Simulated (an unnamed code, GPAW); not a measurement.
This is a calculation of InAg3 for the unnamed code.

File input.yaml:

```yaml
crystal:
  lattice:
    - [4.144, 0.0, 0.0]
    - [0.0, 4.144, 0.0]
    - [0.0, 0.0, 4.144]
  atoms:
    - { symbol: In, position: [0.0, 0.0, 0.0] }
    - { symbol: Ag, position: [0.5, 0.5, 0.0] }
    - { symbol: Ag, position: [0.5, 0.0, 0.5] }
    - { symbol: Ag, position: [0.0, 0.5, 0.5] }
kpoints:
  mp_grid: { grid: [7, 7, 7] }
scf:
  occupations: { method: fermi_dirac, width: 0.05 }
hamiltonian:
  xc: pbesol
  pseudopotentials: { kind: all_electron, lapw: { basis_error: 0.001 } }
output:
  forces: true
  stress: true
  eigenvalues: true
  populations: true
```

Potentials or basis: all-electron LAPW, scalar-relativistic.

Run with:

```bash
$ dft run input.yaml --threads 2 --pin off --max-ram 8192MiB --backend cpu --events-out ev --progress --plain --runs-dir out
```

Translate it to GPAW 26.7.0 (ASE script). Potentials or basis there: PAW data sets generated for this functional, cutoff 600 eV.

As run (cutoffs and basis follow the program's own potentials, and thresholds, step limits or extra output files can differ):

Contents of run.py:

```python
from ase import Atoms
from ase.dft.bandgap import bandgap
from ase.io import write
from ase.units import GPa
from gpaw import GPAW, PW, setup_paths

setup_paths.insert(0, '.')

atoms = Atoms(['In', 'Ag', 'Ag', 'Ag'],
              cell=[[4.144, 0.0, 0.0],
                    [0.0, 4.144, 0.0],
                    [0.0, 0.0, 4.144]],
              scaled_positions=[[0.0, 0.0, 0.0],
                                [0.5, 0.5, 0.0],
                                [0.5, 0.0, 0.5],
                                [0.0, 0.5, 0.5]],
              pbc=True)

calc = GPAW(mode=PW(600),
            xc='PBEsol',
            kpts={'size': (7, 7, 7), 'gamma': True},
            occupations={'name': 'fermi-dirac', 'width': 0.05},
            nbands=53,
            convergence={'density': 1e-05, 'energy': 1e-05},
            maxiter=150,
            txt='gpaw.txt')
atoms.calc = calc
energy = atoms.get_potential_energy()
forces = atoms.get_forces()
stress = atoms.get_stress()
calc.write('gs.gpw')
write('result.traj', atoms)
print(f'Energy: {energy:.6f} eV')
print('Forces (eV/A):')
print(forces.round(4))
print('Stress (GPa):', (stress / GPa).round(3))
print('Fermi level:', round(calc.get_fermi_level(), 4), 'eV')
print(f'Gap: {bandgap(calc)[0]:.4f} eV, direct: {bandgap(calc, direct=True)[0]:.4f} eV')
```

Potentials or basis: PAW data sets generated in the run's folder for this functional, pw.

Launch:

```sh
$ gpaw-setup -f PBEsol Ag In
$ OMP_NUM_THREADS=1 python run.py
```

Both were run:

|  | unnamed code | GPAW |
| --- | --- | --- |
| Pressure | -0.4 GPa | -0.6 GPa |

Where the unnamed code's input types no cutoff or centring, it takes its own default and a Γ-centred mesh.

Pressure is positive in compression.

Wall time of the runs with 4 atoms in the input: PBEsol single point in the unnamed code, 12 s on 2 threads. They ran on Arm Neoverse V2. The hosts were shared with other jobs. The unnamed code was a development build.
